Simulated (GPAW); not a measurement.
Crystal: Ta2CN.

```
Ta N C
1.0
     3.14677    0.00000    0.00000
     0.00000    3.14677    0.00000
     0.00000    0.00000    4.45770
Ta N C
2 1 1
Cartesian
  1.5734 1.5734 2.2288
  0.0000 0.0000 0.0000
  1.5734 1.5734 0.0000
  0.0000 0.0000 2.2288
```

The cell comes from a database or a generator and needn't be the stable form of this composition.

Base run:

- Program: GPAW 26.7.0
- Functional: LDA
- Potentials or basis: the program's PAW data sets (release 1.2.1) made for this functional
- Cutoff: 800 eV
- Basis: pw
- k mesh: 7 × 7 × 5
- Occupations: fermi-dirac, width 0.05 eV
- Spin: no spin polarisation

Its results: pressure -17.1 GPa.

**Question.** The run is repeated on the same cell with these changes: cutoff from 800 eV to 600 eV. What comes out?

**Answer.** Pressure -20.1 GPa.

Caveats: the cutoff is short for stress and forces, so pressures can be off by a GPa or more (some runs); so large a pressure means that the cell lies far from this level's equilibrium, or that cutoff or potentials fall short (some runs).

Not every run made on this cell is shown here.

Wall times with 4 atoms in the input: LDA single point, 27 s; LDA band structure, 2 min. They ran on one thread of Arm Neoverse V2. Each time covers all that its run computed. The hosts were shared with other jobs.
